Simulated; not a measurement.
**SrFeO3 (Pm-3m): equation of state**

An exercise on one series of results from a longer session: the logs are not shown, and one member is left open.

Method: DFT PBE, scalar-relativistic, plane waves, PAW.

Spin polarisation is switched off on purpose; where the compound carries moments, volume, stiffness and gap are then not the real material's.

## The system as given

The structure is cubic, space group Pm-3m (No. 221). The conventional cell has a = 3.794 Å, b = 3.794 Å, c = 3.794 Å, α = 90.00°, β = 90.00°, γ = 90.00°. Sr (site symmetry m-3m) has 12 O at 2.68 Å as nearest neighbours. Fe (site symmetry m-3m) is surrounded by 6 O at 1.90 Å. O (site symmetry 4/mmm) is surrounded by 2 Fe at 1.90 Å and 4 Sr at 2.68 Å.

As a file:

```xyz
5
Lattice="3.7938 0.0000 0.0000 0.0000 3.7938 0.0000 0.0000 0.0000 3.7938" Properties=species:S:1:pos:R:3 pbc="T T T"
Sr    0.0000    0.0000    0.0000
Fe    1.8969    1.8969    1.8969
O     0.0000    1.8969    1.8969
O     1.8969    0.0000    1.8969
O     1.8969    1.8969    0.0000
```

This cell comes from an earlier session at PBE: 10.921 Å³/atom at 0.00 GPa, on a 8×8×8 mesh.

Volume factors to run: 0.980, 1.020, 0.960, 1.040.

The first run:

input.yaml reads:

```yaml
crystal:
  lattice:
    - [3.7683354545, 0.0, 0.0]
    - [0.0, 3.7683354545, 0.0]
    - [0.0, 0.0, 3.7683354545]
  atoms:
    - { symbol: Sr, position: [0.0, 0.0, 0.0] }
    - { symbol: Fe, position: [0.5, 0.5, 0.5] }
    - { symbol: O, position: [0.0, 0.5, 0.5] }
    - { symbol: O, position: [0.5, 0.0, 0.5] }
    - { symbol: O, position: [0.5, 0.5, 0.0] }
basis:
  ecutwfc: 420
  ecutrho_ratio: 4
kpoints:
  mp_grid: { grid: [8, 8, 8] }
hamiltonian:
  xc: pbe
scf:
  occupations: { method: gaussian, width: 0.05 }
output:
  forces: true
  stress: true
  eigenvalues: true
```

Run with:

```bash
$ dft run input.yaml --threads 1 --pin off --max-ram 2560MiB --backend cpu --events-out ev --progress --plain --runs-dir out
```

Among the steps run: Scaling the volume by 0.980; Volume × 1.020; Scaling the volume by 0.960; Scaling the volume by 1.040.

One table of the session follows, with a row left open; its other results are not shown here.

It belongs to the step «Energy and pressure against volume». 

```
volume (Å³/atom)  energy (meV/atom)  pressure (GPa)
          10.484               9.84            7.60
          10.702               2.31            3.58
          10.921               0.00            0.00
          11.139                  ?               ?
          11.358               8.73           -6.05
```

Q: Estimate the row for volume (Å³/atom) = 11.139 from the others.

Worked estimate for «energy (meV/atom)». A straight line through the neighbours (10.921, 0.00) and (11.358, 8.73) gives 0.00 + (8.73 − 0.00) × (11.139 − 10.921) / (11.358 − 10.921) = 4.36; a parabola fitted to 3 rows on both sides gives 2.13.

As computed: energy (meV/atom): 2.28; pressure (GPa): -3.20. In «energy (meV/atom)» the line misses by +2.08 and the parabola by -0.15.

Time and hardware: 5 of the runs behind this (inputs of 5 atoms) took 7.4 s to 1.8 min of wall time each (median 7.8 s), on one thread of Intel Xeon at 2.5 GHz (Skylake/Cascade Lake). The hosts were shared, so the times are rough. The program was a development build.
